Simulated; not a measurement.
# Sc5Si3: a trial structure relaxed

Where does Sc5Si3 go from the start given, structure listed in a database for this formula (P6_3/mcm, No. 193)?

Computed with an electronic-structure code (DFT PBE, scalar-relativistic, plane waves, PAW, unless a step's input says otherwise).

## (1) Starting point

Symmetry: P6_3/mcm, No. 193, hexagonal system. The conventional cell has a = 7.895 Å, b = 7.895 Å, c = 5.845 Å, α = 90.00°, β = 90.00°, γ = 120.00°. Around Sc (site symmetry m2m) lie 3 Si at 2.72 to 2.87 Å. Sc (site symmetry 32) has 6 Si at 2.83 Å and 2 Sc at 2.92 Å as nearest neighbours. Si (site symmetry m2m) has 7 Sc at 2.72 to 2.87 Å as nearest neighbours.

As a file:

```
CELL_PARAMETERS angstrom
7.89502 0.00000 0.00000
-3.94751 6.83728 0.00000
0.00000 0.00000 5.84513
ATOMIC_POSITIONS crystal
Sc 0.00000 0.75845 0.75000
Sc 0.00000 0.24155 0.25000
Sc 0.75845 0.75845 0.25000
Sc 0.75845 0.00000 0.75000
Sc 0.24155 0.24155 0.75000
Sc 0.24155 0.00000 0.25000
Sc 0.33333 0.66667 0.50000
Sc 0.66667 0.33333 0.00000
Sc 0.66667 0.33333 0.50000
Sc 0.33333 0.66667 0.00000
Si 0.39468 0.00000 0.75000
Si 0.39468 0.39468 0.25000
Si 0.00000 0.60532 0.25000
Si 0.00000 0.39468 0.75000
Si 0.60532 0.60532 0.75000
Si 0.60532 0.00000 0.25000
```

## (2) A first look at the start

input.yaml

```yaml
crystal:
  lattice:
    - [7.8950166239, 0.0, 0.0]
    - [-3.9475083119, 6.8372849596, 0.0]
    - [0.0, 0.0, 5.84513224]
  atoms:
    - { symbol: Sc, position: [0.0, 0.75845423, 0.75] }
    - { symbol: Sc, position: [0.0, 0.24154577, 0.25] }
    - { symbol: Sc, position: [0.75845423, 0.75845423, 0.25] }
    - { symbol: Sc, position: [0.75845423, 0.0, 0.75] }
    - { symbol: Sc, position: [0.24154577, 0.24154577, 0.75] }
    - { symbol: Sc, position: [0.24154577, 0.0, 0.25] }
    - { symbol: Sc, position: [0.33333333, 0.66666667, 0.5] }
    - { symbol: Sc, position: [0.66666667, 0.33333333, 0.0] }
    - { symbol: Sc, position: [0.66666667, 0.33333333, 0.5] }
    - { symbol: Sc, position: [0.33333333, 0.66666667, 0.0] }
    - { symbol: Si, position: [0.39468113, 0.0, 0.75] }
    - { symbol: Si, position: [0.39468113, 0.39468113, 0.25] }
    - { symbol: Si, position: [0.0, 0.60531887, 0.25] }
    - { symbol: Si, position: [0.0, 0.39468113, 0.75] }
    - { symbol: Si, position: [0.60531887, 0.60531887, 0.75] }
    - { symbol: Si, position: [0.60531887, 0.0, 0.25] }
basis:
  ecutwfc: 420
kpoints:
  mp_grid: { grid: [3, 3, 4] }
hamiltonian:
  xc: pbe
scf:
  occupations: { method: gaussian, width: 0.1 }
  lower_state_search: "off"
output:
  forces: true
  stress: true
  eigenvalues: true
```

Started as:

```
$ dft run input.yaml --threads 1 --pin off --max-ram 2560MiB --backend cpu --events-out ev --progress --plain --runs-dir out
```

Log, shortened:

```text
Warning: RAYON_NUM_THREADS=1 ignored (pool sized by the plan → 1); use --threads N
[...]
Pseudopotentials: kind: paw
Pseudopotential: Sc, paw, valence charge 11, recommended cutoff 420 eV (normal), Sc.paw
Pseudopotential: Si, paw, valence charge 4, recommended cutoff 420 eV (normal), Si.paw
Functional definition: PBE
[...]
Crystal: 16 atoms, lattice volume = 315.523 Å³
Basis set: ecut = 420 eV, 6181 PW (Γ), exchange–correlation on 108×108×80 points (8 copies of the dense FFT grid, shifted against one another)
Bands: 83, of which v1, the nominal top of the filled ones, is band 67 counted from 1 (66 counted from 0)
Symmetry: 24 space group operations
Space group: P63/mcm (ITA 193), of the structure as read, at distance tolerance 6.8e-5 Å
k-points: 9 of 36
[...]
SCF iter   1: F=—  HF=-25185.336778 eV  |F-HF|=—  |Δ(HF+E_count)|=         —  Δρ=2.52e-3  dr2=2.45e-2  ethr=1.77e-3  ⟨swp⟩=6.1  Hψ=3011  notcnv=0
[...]
SCF iter   7: F=-25185.331944 eV  HF=-25185.331944 eV  |F-HF|=5.85e-8  |Δ(HF+E_count)|=   3.95e-8  Δρ=4.04e-6  dr2=9.64e-8  ethr=7.46e-11  ⟨swp⟩=8.9  Hψ=3032  notcnv=0
[...]
SCF converged after 7 iterations
Free energy (F): -25185.331944 eV
[...]
E sigma→0 (E₀):  -25185.314074 eV
Entropy (-TS):   -0.035739 eV (-2.234 meV/atom)
Fermi energy:    9.945904 eV
[...]
--- Forces (eV/Å), atoms counted from 1 ---
  atom   1  Sc     0.01724842    -0.02987514     0.00000000
  atom   2  Sc    -0.01724842     0.02987514     0.00000000
  atom   3  Sc    -0.01724842    -0.02987514     0.00000000
  atom   4  Sc    -0.03449684     0.00000000     0.00000000
  atom   5  Sc     0.01724842     0.02987514     0.00000000
  atom   6  Sc     0.03449684    -0.00000000     0.00000000
  atom   7  Sc     0.00000000    -0.00000000     0.00000000
  atom   8  Sc    -0.00000000     0.00000000     0.00000000
[...]
--- Stress (GPa, compression-positive) ---
       -0.098200      -0.000000       0.000000
        0.000000      -0.098200       0.000000
        0.000000       0.000000      -0.466089
  P = ⅓ Tr σ = -0.2208 GPa (-2.208 kbar)
--- Band table (eV; the first three rows and the last of 9) ---
[...]
```

Wall time 20 s (1 thread of Arm Neoverse V1, shared host); peak memory 0.61 GiB.

Read-out: pressure -0.2 GPa, largest force 0.03 eV/Å, gap on this mesh none (metal). By this gap the next run takes a mesh of 6×6×6.

## (3) Full relaxation

input.yaml, as its differences from that of step 2:

```diff
@@ -25,3 +25,3 @@
 kpoints:
-  mp_grid: { grid: [3, 3, 4] }
+  mp_grid: { grid: [6, 6, 6] }
 hamiltonian:
@@ -30,3 +30,2 @@
   occupations: { method: gaussian, width: 0.1 }
-  lower_state_search: "off"
 output:
@@ -35 +34,6 @@
   eigenvalues: true
+relax:
+  adjacent_minimum: "off"
+  f_tol: 0.01
+  max_steps: 80
+  cell: { stress_tol: 0.05 }
```

Started as:

```
$ dft run input.yaml --threads 1 --pin off --max-ram 2560MiB --backend cpu --events-out ev --progress --plain --runs-dir out
```

Log:

```text
Warning: RAYON_NUM_THREADS=1 ignored (pool sized by the plan → 1); use --threads N
Engine: dft, aarch64-unknown-linux-gnu
Pseudopotentials: kind: paw
Pseudopotential: Sc, paw, valence charge 11, recommended cutoff 420 eV (normal), Sc.paw
Pseudopotential: Si, paw, valence charge 4, recommended cutoff 420 eV (normal), Si.paw
Functional definition: PBE
  parameter kappa = 0.804
  parameter beta = 0.06672455060314922
  exchange = pbe_x(kappa = kappa, mu = beta*pi^2/3)
  correlation = pbe_c(beta = beta)
Crystal: 16 atoms, lattice volume = 315.523 Å³
Basis set: ecut = 420 eV, 6181 PW (Γ), exchange–correlation on 108×108×80 points (8 copies of the dense FFT grid, shifted against one another)
Bands: 83, of which v1, the nominal top of the filled ones, is band 67 counted from 1 (66 counted from 0)
Symmetry: 24 space group operations
Space group: P63/mcm (ITA 193), of the structure as read, at distance tolerance 6.8e-5 Å
k-points: 28 of 216
Non-local potential: Sc, projectors of the file, l = 0: 3, l = 1: 2, l = 2: 3, l = 3: 1
Non-local potential: Si, projectors of the file, l = 0: 2, l = 1: 2, l = 2: 2
PAW form: soft (Blöchl's): semilocal exchange-correlation on the pseudo side does not see the compensation charge
PAW one-centre angular grid: Sc, 590 points (default); XC on 64 Gauss nodes
PAW one-centre angular grid: Si, 110 points (default); XC on 64 Gauss nodes
Initial density: superposition of atomic densities (neutral atoms: chi_scale 0, normalization atom), corrected by the library's trained network
Initial wavefunctions: pseudopotential atomic-orbital guess
Functional: x = pbe(κ = 0.804, μ = 0.2195149727645171), c = pbe(β = 0.06672455060314922)
SCF iter   1: F=—  HF=-25185.318556 eV  |F-HF|=—  |Δ(HF+E_count)|=         —  Δρ=2.43e-3  dr2=2.80e-2  ethr=1.77e-3  ⟨swp⟩=6.2  Hψ=9519  notcnv=0
preconditioner: auto → Kerker (q_TF=auto, 2.365 Å⁻¹)  [metal: Δε(μ)=0.015 eV  Ē_g=4.260 eV  σ=0.100 eV  W_gap=0.09  n_scr=70 (ndim 8)  ℏωp=15.4 eV  f_vac=0.000  D(μ)=10.20/eV (n_scr^D=70)]
SCF iter   2: F=—  HF=-25185.315431 eV  |F-HF|=—  |Δ(HF+E_count)|=   3.13e-3  Δρ=1.43e-3  dr2=1.24e-2  ethr=2.09e-5  ⟨swp⟩=2.0  Hψ=2862  notcnv=0
SCF iter   3: F=—  HF=-25185.313709 eV  |F-HF|=—  |Δ(HF+E_count)|=   1.72e-3  Δρ=4.94e-4  dr2=2.91e-3  ethr=9.28e-6  ⟨swp⟩=2.0  Hψ=2646  notcnv=0
SCF iter   4: F=—  HF=-25185.313329 eV  |F-HF|=—  |Δ(HF+E_count)|=   3.80e-4  Δρ=1.78e-4  dr2=1.58e-4  ethr=2.17e-6  ⟨swp⟩=2.0  Hψ=2648  notcnv=0
SCF iter   5: F=—  HF=-25185.313289 eV  |F-HF|=—  |Δ(HF+E_count)|=   3.99e-5  Δρ=6.56e-5  dr2=2.00e-5  ethr=1.18e-7  ⟨swp⟩=2.0  Hψ=2911  notcnv=0
SCF iter   6: F=—  HF=-25185.313326 eV  |F-HF|=—  |Δ(HF+E_count)|=   3.69e-5  Δρ=1.46e-5  dr2=6.56e-7  ethr=1.49e-8  ⟨swp⟩=2.0  Hψ=2737  notcnv=0
SCF iter   7: F=-25185.313326 eV  HF=-25185.313326 eV  |F-HF|=2.77e-8  |Δ(HF+E_count)|=   3.67e-8  Δρ=3.42e-6  dr2=5.51e-8  ethr=7.46e-11  ⟨swp⟩=9.8  Hψ=9007  notcnv=0
SCF 1 converged in 7 iterations: F = -25185.313326 eV  dr2 = 5.51e-8
relax step   1: F+E_penalty+E_count = -25185.31332560 eV  Δ(F+E_penalty+E_count) = +0.000e0 eV  max|allowed force component| = 3.625e-2 eV/Å  Δτ_max = 0.0000 Å  P = -0.215 GPa  Ω = 315.523 Å³  (7 SCF iters, dr2 threshold 1.00e-7 eV, accepted)
[... 14 lines left out ...]
relax step   2: F+E_penalty+E_count = -25185.31141637 eV  Δ(F+E_penalty+E_count) = +1.909e-3 eV  max|allowed force component| = 5.098e-2 eV/Å  Δτ_max = 0.0102 Å  P = +0.389 GPa  Ω = 313.154 Å³  energy of the carried Pulay correction = +4.018e-4 eV  (6 SCF iters, dr2 threshold 5.62e-7 eV, rejected (line search))
[... 14 lines left out ...]
relax step   3: F+E_penalty+E_count = -25185.31555178 eV  Δ(F+E_penalty+E_count) = -2.226e-3 eV  max|allowed force component| = 4.281e-3 eV/Å  Δτ_max = 0.0041 Å  P = +0.008 GPa  Ω = 314.616 Å³  energy of the carried Pulay correction = +1.535e-4 eV  (9 SCF iters, accepted)
[... 17 lines left out ...]
relax step   4: F+E_penalty+E_count = -25185.31539773 eV  Δ(F+E_penalty+E_count) = +1.541e-4 eV  max|allowed force component| = 4.283e-3 eV/Å  Δτ_max = 0.0000 Å  P = +0.008 GPa  Ω = 314.616 Å³  stress off target by 1.12e-2 GPa  SCF on the basis re-selected at this cell (its energy is not comparable with the rows above)  (8 SCF iters)
basis re-selected at this cell: Δ(F+E_penalty+E_count) = +1.541e-4 eV, ΔP = -0.000 GPa vs the last step (what re-selecting the basis moved, of the pressure what is left beyond the Pulay correction that the steps carried, after the strain that the cell walked since its last selection, with what the two solves' SCF thresholds leave and, on support functions, any second-order correction that the steps lacked; it is no measure of the basis error at this ecutwfc). This SCF's stress stands 1.12e-2 GPa from its target on what of the cell is left free (relax.cell.stress_tol is 5.00e-2 GPa) and its largest allowed force component is 4.28e-3 eV/Å (relax.f_tol is 1.00e-2 eV/Å): within both
SCF converged after 8 iterations
Free energy (F): -25185.315398 eV
Harris-Foulkes:  -25185.315398 eV  (|F-HF|=7.28e-12)
Internal energy: -25185.261525 eV  (E = F + TS)
E sigma→0 (E₀):  -25185.288461 eV
Entropy (-TS):   -0.053872 eV (-3.367 meV/atom)
Fermi energy:    9.963327 eV
--- Per-component energies (eV) ---
  E_band       = -1492.037284
  E_kinetic    = 2858.880378
  E_local      = -8595.220324  (includes V_loc(G=0)·N_el)
  E_nonlocal   = 976.838493
  E_hartree    = 3011.613287
  E_xc         = -1383.268015
  E_vxc        = -1583.923988  (∫ρ·V_xc dr)
  E_paw        = -12629.188723  (= ΣΔE_a)
  E_vpaw       = -1171.838551  (= ΣTr[D̂ρ^β])
  E_aug_tail   = 0.000133  (compensation charges beyond the density's cutoff)
  E_ewald      = -9424.916754
  E_smearing   = -0.053872  (= −TS)
  E_closure    = -0.000000  (closes the sum)
  Σ components = -25185.315398   (vs F -25185.315398, Δ=0.00e0)
--- Forces (eV/Å), atoms counted from 1 ---
  atom   1  Sc     0.00010943    -0.00018953     0.00000000
  atom   2  Sc    -0.00010943     0.00018953     0.00000000
  atom   3  Sc    -0.00010943    -0.00018953     0.00000000
  atom   4  Sc    -0.00021886     0.00000000     0.00000000
  atom   5  Sc     0.00010943     0.00018953     0.00000000
  atom   6  Sc     0.00021886    -0.00000000     0.00000000
  atom   7  Sc    -0.00000000    -0.00000000     0.00000000
  atom   8  Sc    -0.00000000    -0.00000000     0.00000000
  atom   9  Sc     0.00000000     0.00000000    -0.00000000
  atom  10  Sc     0.00000000     0.00000000    -0.00000000
  atom  11  Si     0.00428262    -0.00000000     0.00000000
  atom  12  Si     0.00214131     0.00370886     0.00000000
  atom  13  Si     0.00214131    -0.00370886     0.00000000
  atom  14  Si    -0.00214131     0.00370886     0.00000000
  atom  15  Si    -0.00214131    -0.00370886     0.00000000
  atom  16  Si    -0.00428262     0.00000000     0.00000000
  max |Σ_I F_I| component: 9.54e-18 eV/Å
--- Stress (GPa, compression-positive) ---
        0.011224       0.000000      -0.000000
        0.000000       0.011224       0.000000
       -0.000000       0.000000       0.000373
  P = ⅓ Tr σ = 0.0076 GPa (0.076 kbar)
--- Band table (eV; the first three rows and the last of 28) ---
  k-point 0: bands = ["-39.3985", "-39.3797", "-39.3797", "-39.3792", "-39.3711", "-39.3711", "-39.2638", "-39.2622", "-39.1883", "-39.1880", "-18.2301", "-18.2247", "-18.1052", "-18.0935", "-18.0935", "-18.0880", "-18.0596", "-18.0596", "-18.0489", "-18.0489", "-18.0392", "-18.0018", "-17.9945", "-17.9945", "-17.9937", "-17.9937", "-17.9684", "-17.9684", "-17.9578", "-17.9408", "-17.8730", "-17.8730", "-17.8725", "-17.8725", "-17.8388", "-17.8388", "-17.8378", "-17.8378", "-17.6147", "-17.6141", "0.8528", "2.4014", "2.4014", "3.3247", "3.3247", "3.4281", "5.6109", "6.1919", "6.8214", "6.8214", "7.0435", "7.3977", "7.3977", "7.4471", "7.4471", "8.3635", "8.3635", "8.6733", "8.7837", "8.8102", "8.8102", "9.1770", "9.1770", "9.2118", "9.6034", "9.6765", "9.6852", "9.6852", "9.7088", "10.3352", "10.3352", "10.5360", "10.8483", "10.9020", "10.9020", "11.2811", "11.4531", "11.4531", "11.6752", "11.6752", "11.7251", "12.4099", "12.4099"]
[... 3 lines left out ...]
--- Relaxed structure (3 steps of the walk, 2 accepted, 1 SCFs on fresh bases) ---
  F+E_penalty+E_count = -25185.31539773 eV   max|allowed force component| = 4.283e-3 eV/Å   (the final SCF, on the basis selected at the relaxed cell)
  cell:  # Å, volume = 314.6160 Å³
    - [7.895390235481176, -2.886875460675159e-11, 0.0]
    - [-3.9476951177155866, 6.837608516732734, 0.0]
    - [0.0, 0.0, 5.827776809799895]
  atoms:
    - { symbol: Sc, position: [-5.551115123125783e-17, 0.7579396993427827, 0.75] }
    - { symbol: Sc, position: [-1.3877787807814457e-17, 0.24206030065721734, 0.25] }
    - { symbol: Sc, position: [0.7579396993427826, 0.7579396993427828, 0.25] }
    - { symbol: Sc, position: [0.7579396993427826, 3.410367760975819e-20, 0.75] }
    - { symbol: Sc, position: [0.24206030065721731, 0.24206030065721737, 0.75] }
    - { symbol: Sc, position: [0.24206030065721731, -6.765441668592219e-20, 0.25] }
    - { symbol: Sc, position: [0.33333333333333326, 0.6666666666666666, 0.5] }
    - { symbol: Sc, position: [0.6666666666666665, 0.33333333333333337, 1.0296655112477167e-36] }
    - { symbol: Sc, position: [0.6666666666666665, 0.33333333333333337, 0.5] }
    - { symbol: Sc, position: [0.33333333333333326, 0.6666666666666666, -1.0296655112477167e-36] }
    - { symbol: Si, position: [0.39494776675406573, -4.2894277844549803e-20, 0.75] }
    - { symbol: Si, position: [0.3949477667540656, 0.3949477667540656, 0.25] }
    - { symbol: Si, position: [-1.1102230246251565e-16, 0.6050522332459344, 0.25] }
    - { symbol: Si, position: [-5.551115123125783e-17, 0.39494776675406573, 0.75] }
    - { symbol: Si, position: [0.6050522332459342, 0.6050522332459344, 0.75] }
    - { symbol: Si, position: [0.6050522332459343, 9.34354018202455e-21, 0.25] }
```

Wall time 4.7 min (1 thread of Arm Neoverse V1, shared host); peak memory 0.89 GiB.

Relaxation path:

```csv
step,E - E(step 1) (eV/cell),largest force component (eV/Å),pressure (GPa),volume (Å³)
1,0.0000,0.0363,-0.21,315.52
2,0.0019,0.0510,0.39,313.15
3,-0.0022,0.0043,0.01,314.62
4,-0.0021,0.0043,0.01,314.62
```

Step 1 is the start. Step 4 repeats the geometry before it on a plane-wave basis chosen anew for that cell, so its energy need not be comparable with the rows above. Step 2 was tried and not accepted.

|  | before | after | change |
| --- | --- | --- | --- |
| a (Å) | 7.895 | 7.895 | 0.0 % |
| b (Å) | 7.895 | 7.895 | 0.0 % |
| c (Å) | 5.845 | 5.828 | -0.3 % |
| volume (Å³/atom) | 19.72 | 19.66 | -0.3 % |
| shortest distance (Å) | 2.721 | 2.723 | +0.1 % |
| space group (0.01 Å) | P6_3/mcm | P6_3/mcm | same |

Forces and stress were held to the start's 24 operations: a distortion of lower symmetry was not tested.

## (4) Results

Formation energies count from the elements, computed with the same settings in runs not shown here.

```
                          quantity                                                                       value
                              cell  a = 7.895 Å, b = 7.895 Å, c = 5.828 Å, α = 90.00°, β = 90.00°, γ = 120.00°
                       space group                                                          P6_3/mcm (No. 193)
                            volume                                                               19.66 Å³/atom
                   gap on the mesh                                                                none (metal)
formation energy from the elements                                                              -0.771 eV/atom
```

The space group stayed P6_3/mcm, and from the first guess the volume went from 19.72 to 19.66 Å³/atom. With -0.77 eV/atom it lies under the elements, which doesn't yet make it stable against other compounds of them.
